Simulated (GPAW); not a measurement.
SnS2 (Berndtite-2T): relaxation of cell and atoms with PBE+D4

The system is SnS2 (Berndtite-2T).

```
Sn S
1.0
     3.63900    0.00000    0.00000
    -1.81950    3.15147    0.00000
     0.00000    0.00000    5.86800
Sn S
1 2
Direct
  0.00000 0.00000 0.00000
  0.66667 0.33333 0.75000
  0.33333 0.66667 0.25000
```

| Quantity | Value |
| --- | --- |
| Program | GPAW 26.7.0 |
| Task | relaxation of cell and atoms |
| Functional | PBE |
| Dispersion | D4 |
| Potentials or basis | GPAW PAW data sets (gpaw-data 1.2.1) |
| Cutoff | 600 eV |
| Basis | pw |
| k mesh | 8 × 8 × 5 |
| Occupations | fermi-dirac, width 0.05 eV |
| Spin | no spin polarisation |
| Maxiter | 150 |
| Optimizer | BFGS |
| Fmax | 0.01 eV/Å |
| Max steps | 40 |
| Convergence | density=1e-05 forces=0.0001 |

The relaxed volume is 22.45 Å³/atom and the relaxed cell is a = 3.664 Å, b = 3.664 Å, c = 5.791 Å, α = 90.00°, β = 90.00°, γ = 120.00°. The space group after relaxing (to 0.05 Å) is P-3m1 (No. 164). The energy gained by relaxing is 2.6 meV/atom. The ionic steps are 13, the pressure after relaxing is 0.0 GPa and the band gap on the k mesh is 1.34 eV, indirect (least direct gap 1.72 eV). The dispersion energy per atom is -0.359 eV.

The path:
```
step  energy change (eV)  largest force (eV/Å)  pressure (GPa)  volume (Å³)
   1              0.0000                0.2259            1.47        67.30
   2             -0.0029                0.1605            1.06        67.49
   3             -0.0064                0.0041            0.03        68.02
   4             -0.0065                0.0084           -0.01        68.05
   5             -0.0070                0.0106           -0.22        68.17
   6             -0.0072                0.0055           -0.21        68.17
   7             -0.0071                0.0240           -0.15        68.11
   8             -0.0072                0.0343           -0.09        68.05
   9             -0.0073                0.0475            0.01        67.89
  10             -0.0074                0.0515            0.11        67.64
  11             -0.0076                0.0360            0.14        67.38
  12             -0.0077                0.0121            0.07        67.30
  13             -0.0077                0.0009            0.01        67.34
```

Final structure:
```xyz
3
Lattice="3.6641 0.0000 0.0000 -1.8321 3.1732 0.0000 0.0000 0.0000 5.7912" Properties=species:S:1:pos:R:3 pbc="T T T"
Sn    0.0000    0.0000    0.0000
S     1.8321    1.0577    4.3149
S     0.0000    2.1155    1.4764
```

Levels at points of the mesh, in eV from the valence-band top:
```tsv
k point	band 9	band 10	band 11	band 12	band 13	band 14	band 15	band 16	band 17	band 18
(0.00, 0.00, 0.00)	-0.76	-0.75	-0.51	-0.51	0.00	1.72	3.49	5.29	5.29	8.91
(0.50, 0.00, 0.00)	-4.38	-2.89	-2.66	-1.20	-0.38	1.63	4.32	5.77	5.88	7.52
(0.50, 0.50, 0.00)	-4.38	-2.89	-2.66	-1.20	-0.38	1.63	4.32	5.77	5.88	7.52
```

It took 15 min on 1 thread of Arm Neoverse V1, on a shared host, peak memory 0.67 GiB.

Caveat: the real-space grid changes only in steps as the cell moves; spin-orbit coupling is left out, which moves the levels of the heavy elements; an odd mesh through Γ misses points on the zone boundary, where band edges often lie.
